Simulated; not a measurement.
ZrGeS: strain energy, fitted

ZrGeS, P4/nmm, a = 3.600 Å, c = 7.996 Å. The structure is a COD entry; whether it is the stable form wasn't checked. The program: PBEsol, PAW, 420 eV, Γ-centred 10×10×6 mesh on 6 atoms, Gaussian smearing 0.10 eV; no spin polarisation. Series: uniaxial strain along a, with b, c and atoms relaxed; x is the strain in per cent. y is the free energy over the unstrained cell, V0 = 17.272 Å³/atom.

| x (%) | y (meV/atom) |
| --- | --- |
| -3.0 | ? |
| -2.0 | 4.41 |
| -1.0 | 1.08 |
| 0.0 | 0.00 |
| 1.0 | 1.04 |
| 2.0 | 4.09 |
| 3.0 | 9.05 |

Task: Fit y = c2 x² + c3 x³ to the other rows, turn c2 into a modulus, and predict the missing energy.

Result: Least squares on the rows shown. y = 1.063 x² − 0.01933 x³. In eV per unit strain² c2 is 10.63; this is Young's modulus along the axis (E = ½ Y V0 ε²): 2 × 10.63 × 160.2 / (17.272) = 197 GPa. At x = -3.0 the fit asked for gives 10.09 meV/atom. The run gave 10.14 meV/atom, so the fit is 0.05 meV/atom too low, a small miss on the scale of the series.

Wall times with 6 atoms in the input, where recorded: PBEsol single point, 21 s; PBEsol cell relaxation (6 runs), 1.9 to 2.8 min each. They ran on one thread of Arm Neoverse V2. The times give a sense of scale, and aren't a controlled comparison. The hosts were shared, so the times are rough. The program was a development build.
